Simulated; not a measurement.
TbSe: input and output of an SCF run

TbSe is taken as an experimental structure (space group Fm-3m), 2 atoms in the cell. Source: COD entry 9008739, which need not be the ambient phase.

These are results of DFT, PBE, PAW, plane waves, scalar-relativistic, not measurements.

Input:

```yaml
crystal:
  lattice:
    - [0.0, 2.8705, 2.8705]
    - [2.8705, 0.0, 2.8705]
    - [2.8705, 2.8705, 0.0]
  atoms:
    - { symbol: Tb, position: [0.0, 0.0, 0.0] }
    - { symbol: Se, position: [0.5, 0.5, 0.5] }
hamiltonian:
  xc: pbe
  pseudopotentials: { kind: paw }
basis:
  ecutwfc: 420
kpoints:
  mp_grid: { grid: [6, 6, 6] }
scf:
  occupations: { method: fermi_dirac, width: 0.05 }
  lower_state_search: "off"
  algorithm: density_mixing
  max_iter: 100
  mixing: { algorithm: anderson, ndim: 8, beta: 0.3, preconditioner: none }
output:
  forces: true
  stress: true
```

Launched as:
```sh
dft run input.yaml --threads 2 --pin off --max-ram 5120MiB --backend cpu --events-out ev --progress --plain --runs-dir out
```

Output (shortened):

```
band count auto-derived: 24 (N_el = 35.0; filled up to band 18; 22 by the electrons, moments and atoms)
Pseudopotentials: kind: paw
Pseudopotential: Tb, paw, valence charge 19, recommended cutoff 420 eV (normal), Tb.paw
Pseudopotential: Se, paw, valence charge 16, recommended cutoff 420 eV (normal), Se.paw
Functional definition: PBE
Crystal: 2 atoms, lattice volume = 47.305 Å³
Basis set: ecut = 420 eV, 941 PW (Γ), exchange–correlation on 60×60×60 points (8 copies of the dense FFT grid, shifted against one another)
Bands: 24, of which v1, the nominal top of the filled ones, is band 18 counted from 1 (17 counted from 0)
Symmetry: 48 space group operations
Space group: Fm-3m (ITA 225), of the structure as read, at distance tolerance 3.6e-5 Å
k-points: 16 of 216
Non-local potential: Tb, projectors of the file, l = 0: 3, l = 1: 2, l = 2: 2, l = 3: 3
Non-local potential: Se, projectors of the file, l = 0: 2, l = 1: 2, l = 2: 3, l = 3: 1
Initial density: superposition of atomic densities (neutral atoms: chi_scale 0, normalization atom), corrected by the library's trained network
Initial wavefunctions: pseudopotential atomic-orbital guess
Functional: x = pbe(κ = 0.804, μ = 0.2195149727645171), c = pbe(β = 0.06672455060314922)
SCF iter   1: F=—  HF=-15411.455634 eV  |F-HF|=—  |Δ(HF+E_count)|=         —  Δρ=3.28e-3  dr2=1.83e-3  ethr=1.77e-3  ⟨swp⟩=6.0  Hψ=1702  notcnv=0
SCF iter   2: F=—  HF=-15411.456063 eV  |F-HF|=—  |Δ(HF+E_count)|=   4.29e-4  Δρ=4.57e-3  dr2=7.24e-3  ethr=5.23e-6  ⟨swp⟩=2.0  Hψ=786  notcnv=0  κ⁻¹=1.0e0(r=1)
SCF iter   3: F=—  HF=-15411.455374 eV  |F-HF|=—  |Δ(HF+E_count)|=   6.89e-4  Δρ=1.80e-3  dr2=2.03e-4  ethr=5.23e-6  ⟨swp⟩=2.0  Hψ=490  notcnv=0  κ⁻¹=3.6e-2(r=2)
SCF iter   4: F=—  HF=-15411.455832 eV  |F-HF|=—  |Δ(HF+E_count)|=   4.58e-4  Δρ=1.71e-3  dr2=1.61e-4  ethr=5.80e-7  ⟨swp⟩=1.0  Hψ=384  notcnv=0  κ⁻¹=4.3e-3(r=3)
SCF iter   5: F=—  HF=-15411.456765 eV  |F-HF|=—  |Δ(HF+E_count)|=   9.33e-4  Δρ=1.57e-3  dr2=1.34e-4  ethr=4.60e-7  ⟨swp⟩=1.0  Hψ=384  notcnv=0  κ⁻¹=4.6e-5(r=4)
SCF iter   6: F=—  HF=-15411.460830 eV  |F-HF|=—  |Δ(HF+E_count)|=   4.07e-3  Δρ=8.67e-4  dr2=7.30e-5  ethr=3.84e-7  ⟨swp⟩=2.0  Hψ=612  notcnv=0  κ⁻¹=3.6e-6(r=5)
SCF iter   7: F=—  HF=-15411.460954 eV  |F-HF|=—  |Δ(HF+E_count)|=   1.24e-4  Δρ=6.83e-4  dr2=5.06e-5  ethr=2.09e-7  ⟨swp⟩=2.1  Hψ=686  notcnv=0  κ⁻¹=3.1e-6(r=6)
SCF iter   8: F=—  HF=-15411.461424 eV  |F-HF|=—  |Δ(HF+E_count)|=   4.70e-4  Δρ=8.37e-5  dr2=7.98e-7  ethr=1.45e-7  ⟨swp⟩=2.0  Hψ=612  notcnv=0  κ⁻¹=1.5e-6(r=7)
SCF iter   9: F=—  HF=-15411.461423 eV  |F-HF|=—  |Δ(HF+E_count)|=   1.03e-6  Δρ=7.69e-5  dr2=9.12e-7  ethr=2.28e-9  ⟨swp⟩=2.0  Hψ=698  notcnv=0  κ⁻¹=4.0e-7(r=7)
SCF iter  10: F=—  HF=-15411.461423 eV  |F-HF|=—  |Δ(HF+E_count)|=   9.79e-8  Δρ=6.60e-5  dr2=3.18e-7  ethr=2.28e-9  ⟨swp⟩=2.1  Hψ=649  notcnv=0  κ⁻¹=3.5e-6(r=7)
SCF iter  11: F=—  HF=-15411.461427 eV  |F-HF|=—  |Δ(HF+E_count)|=   3.90e-6  Δρ=2.47e-5  dr2=5.50e-8  ethr=2.86e-10  ⟨swp⟩=3.2  Hψ=1609  notcnv=0  κ⁻¹=7.0e-6(r=7)
SCF iter  12: F=-15411.461427 eV  HF=-15411.461427 eV  |F-HF|=2.10e-9  |Δ(HF+E_count)|=   5.49e-7  Δρ=2.80e-6  dr2=2.06e-9  ethr=1.57e-10  ⟨swp⟩=4.0  Hψ=1313  notcnv=0
SCF 1 converged in 12 iterations: F = -15411.461427 eV  dr2 = 2.06e-9
  greatest PAW one-centre occupation: 1.000 electrons in one spin orbital (limit 2), on the Se atom at site 1 (counted from 0), in its partial waves of l = 2
SCF converged after 12 iterations
Stability not checked: this state was not tested for a lower state beside it, because the mixer in use, unlike msr1, does not test its closes by its own steps (another_mixer; see scf.mixing.algorithm and scf.lower_state_search)
Free energy (F): -15411.461427 eV
Harris-Foulkes:  -15411.461427 eV  (|F-HF|=2.10e-9)
Internal energy: -15411.163344 eV  (E = F + TS)
E sigma→0 (E₀):  -15411.312386 eV
Entropy (-TS):   -0.298083 eV (-149.042 meV/atom)
Fermi energy:    13.473369 eV
--- Per-component energies (eV) ---
  E_band       = -271.938257
  E_kinetic    = 472.270346
  E_local      = -4879.098725  (includes V_loc(G=0)·N_el)
  E_nonlocal   = 91.005641
  E_hartree    = 2212.081871
  E_xc         = -292.863700
  E_vxc        = -302.758963  (∫ρ·V_xc dr)
  E_paw        = -8635.950474  (= ΣΔE_a)
  E_vpaw       = -77.517012  (= ΣTr[D̂ρ^β])
  E_aug_tail   = -0.000557  (compensation charges beyond the density's cutoff)
  E_ewald      = -4378.607745
  E_smearing   = -0.298083  (= −TS)
  E_closure    = -0.000000  (closes the sum)
  Σ components = -15411.461427   (vs F -15411.461427, Δ=0.00e0)
--- Forces (eV/Å), atoms counted from 1 ---
  atom   1  Tb    -0.00000000     0.00000000     0.00000000
  atom   2  Se     0.00000000    -0.00000000     0.00000000
  max |Σ_I F_I| component: 2.48e-29 eV/Å
--- Stress (GPa, compression-positive) ---
        3.805016      -0.000000       0.000000
       -0.000000       3.805016       0.000000
       -0.000000       0.000000       3.805016
  P = ⅓ Tr σ = 3.8050 GPa (38.050 kbar)
```

Spin–orbit coupling is left out, so orbital moments of the f shell are missing. A semilocal functional without U tends to delocalise d and f electrons. Spin is off, though the compound may be magnetic.

The run took 1 s on 2 threads of Arm Neoverse V1, with other jobs on the host, peak memory 0.31 GiB.
